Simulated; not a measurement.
The system is EuFe2P2.

```xyz
5
Lattice="-1.8880 1.8880 5.4011 1.8880 -1.8880 5.4011 1.8880 1.8880 -5.4011" Properties=species:S:1:pos:R:3 pbc="T T T"
Eu    0.0000    0.0000    0.0000
Fe    1.8880    0.0000    2.7006
Fe    0.0000    1.8880    2.7006
P     0.0000    0.0000    3.7733
P     0.0000    0.0000    7.0290
```

The cell is a database's computed one.

Base run:

- Program: an electronic-structure code
- Functional: PBEsol
- Potentials or basis: built-in PAW
- Cutoff: 420 eV (not typed: the program's choice for these potentials)
- k mesh: 10 × 10 × 10
- Occupations: fermi-dirac, width 0.05 eV
- Spin: no spin polarisation

Its results: band gap on the k mesh none (metal or under the smearing width); pressure -7.9 GPa; largest force 0.703 eV/Å.

Problem. The run is repeated on the same cell with these changes: spin from no spin polarisation to collinear spin, random start. What comes out?

Solution. Band gap on the k mesh none (metal or under the smearing width); pressure -3.6 GPa; net moment 6.78 μB per cell; site moments Eu +6.67; Fe -0.04; P -0.02 μB; largest force 0.363 eV/Å.

Caveats: without U or exact exchange the f levels are misplaced, which can close gaps and shift moments and volumes; the PAW data sets come from PBE, with cores solved anew for the run's functional, which leaves a small shift of forces and pressure; spin-orbit coupling is left out, which moves the levels of the heavy elements (some runs).

Of two timed runs behind this (PBEsol single point; inputs of 5 atoms), the shorter took 10 s of wall time and the longer 67 s, on 2 threads of Arm Neoverse V2. Launch command: `dft run input.yaml --threads 2 --pin off --max-ram 5632MiB --backend cpu --events-out ev --progress --plain --runs-dir out`. The hosts were shared, so the times are rough. The program was a development build.
